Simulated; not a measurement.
**CrAgSe2: single point, HSE06, ferromagnetic start (computed with an electronic-structure code, plane waves, PAW)**

Run with:

```bash
dft run input.yaml --threads 4 --pin off --max-ram 8192MiB --backend cpu --events-out ev --progress --plain --runs-dir out
```

Input file:

```yaml
crystal:
  lattice:
    - [1.851144808, 1.0687589532, 6.9993126982]
    - [-1.851144808, 1.0687589532, 6.9993126982]
    - [0.0, -2.1375179064, 6.9993126982]
  atoms:
    - { symbol: Cr, position: [-0.0045987917, -0.0045987917, -0.0045987917], spin: 3.0 }
    - { symbol: Ag, position: [0.1461645751, 0.1461645751, 0.1461645751] }
    - { symbol: Se, position: [0.2663612479, 0.2663612479, 0.2663612479] }
    - { symbol: Se, position: [0.7290729688, 0.7290729688, 0.7290729688] }
basis:
  ecutwfc: 420
  ecutrho_ratio: 4
kpoints:
  mp_grid: { grid: [4, 4, 4] }
hamiltonian:
  xc: hse06
scf:
  occupations: { method: gaussian, width: 0.05 }
  n_extra_bands: 15
output:
  forces: true
  stress: true
  eigenvalues: true
  populations: true
  dos: { projected: true, de: 0.02 }
  write_density: true
  write_potential: true
  elf: true
  volumetric_format: npy
magnetization:
  spin_polarized: true
```

What does this run give?

gap on the mesh 1.03 eV; pressure 2.0 GPa; largest spin moment of an atom 2.98 μB, counted in the atom's sphere (Löwdin populations divide the density otherwise).

Output (shortened):

```
scf.n_extra_bands = 15 over 33 filled bands (N_el = 65.0): the run solves 48 bands
Engine: dft, aarch64-unknown-linux-gnu
Crystal: 4 atoms, lattice volume = 83.086 Å³
Basis set: ecut = 420 eV, 1637 PW (Γ), FFT grids on a1−a2, a2, −a2+a3, exchange–correlation on 50×100×50 points (8 copies of the dense FFT grid, shifted against one another)
Symmetry: 6 space group operations
Space group: R3m (ITA 160), of the structure as read, at distance tolerance 4.4e-5 Å
Magnetic group: BNS 160.65 (UNI 1295), of the structure as read, at distance tolerance 4.4e-5 Å
k-points: 13 of 64 (time reversal used)
Starting moments: Σ|m| = 3 μB on 1 of 4 sites
Initial wavefunctions: pseudopotential atomic-orbital guess
[…]
Magnetization: 3.0000 μB (34.0000 up, 31.0000 down)
Absolute magnetization: 3.6727 μB (∫|ρ↑−ρ↓|, with the PAW one-centre terms)
Spin contamination: 0.1276 ħ² per cell (⟨S²⟩ above its minimum at these occupations)
Per-site moments (μB) at R_I (Å): [(2.9820224242988336, 1.0340778982585688), (-0.008874358480423018, 1.0411014465354078), (-0.12825817372215745, 1.0340778982585688), (-0.0877837679397597, 1.0555925808060311)]
Free energy (F): -21913.923289 eV
Frozen-core exchange: fock
Harris-Foulkes:  -21913.923289 eV  (|F-HF|=2.29e-10)
Internal energy: -21913.923289 eV  (E = F + TS)
E sigma→0 (E₀):  -21913.923289 eV
Fermi energy:    11.037231 eV
--- Forces (eV/Å), atoms counted from 1 ---
  atom   1  Cr    -0.00000000     0.00000000    -0.01058748
  atom   2  Ag    -0.00000000     0.00000000     0.04162571
  atom   3  Se    -0.00000000     0.00000000    -0.01916483
  atom   4  Se    -0.00000000     0.00000000    -0.01188388
--- Stress (GPa, compression-positive) ---
        2.136261       0.000000      -0.000000
        0.000000       2.136261       0.000000
       -0.000000       0.000000       1.837561
  P = ⅓ Tr σ = 2.0367 GPa (20.367 kbar)
--- Löwdin populations: 4 sites ---
  site symbol       q [e]    m [muB]
     0     Cr     13.1705     3.2873
     1     Ag     18.4678     0.0022
     2     Se     16.4922    -0.2122
     3     Se     16.6304    -0.1261
  spilling = 0.003679 (of n_electrons = 65.000000)
```

Time: 89 s on 4 threads of Arm Neoverse V1, on a shared host, peak memory 1.7 GiB.

Caveats: not tested for a lower state; only parallel moments were run, and the real order may differ, which changes gaps; stress loosely converged.
